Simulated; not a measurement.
The system is BaZrO3.

```
CELL_PARAMETERS angstrom
4.19134 0.00000 0.00000
0.00000 4.19134 0.00000
0.00000 0.00000 4.19134
ATOMIC_POSITIONS crystal
Ba 0.00000 0.00000 0.00000
Zr 0.50000 0.50000 0.50000
O 0.50000 0.50000 0.00000
O 0.50000 0.00000 0.50000
O 0.00000 0.50000 0.50000
```

Program: an electronic-structure code. Alike in all runs: task band structure; potentials or basis all-electron LAPW, scalar-relativistic; no spin polarisation; cell as given; k mesh 6 × 6 × 6; smearing fermi-dirac 0.05 eV; basis error allowed 0.002 eV/atom.

Problem. Order these runs on this cell by their pressure, lowest first.
A. level r2SCAN; cutoff (eV) 320
B. level PBEsol; cutoff (eV) 319
C. level LDA; cutoff (eV) 319
D. level PBE; cutoff (eV) 320

Solution. C (-5.1 GPa), B (-1.2 GPa), A (1.6 GPa), D (4.0 GPa).

Run times: 4 timed runs behind this (inputs of 5 atoms) took 47 to 55 s of wall time each, on 4 threads of AMD EPYC (Zen 3). The hosts were shared with other jobs. The program was a development build.
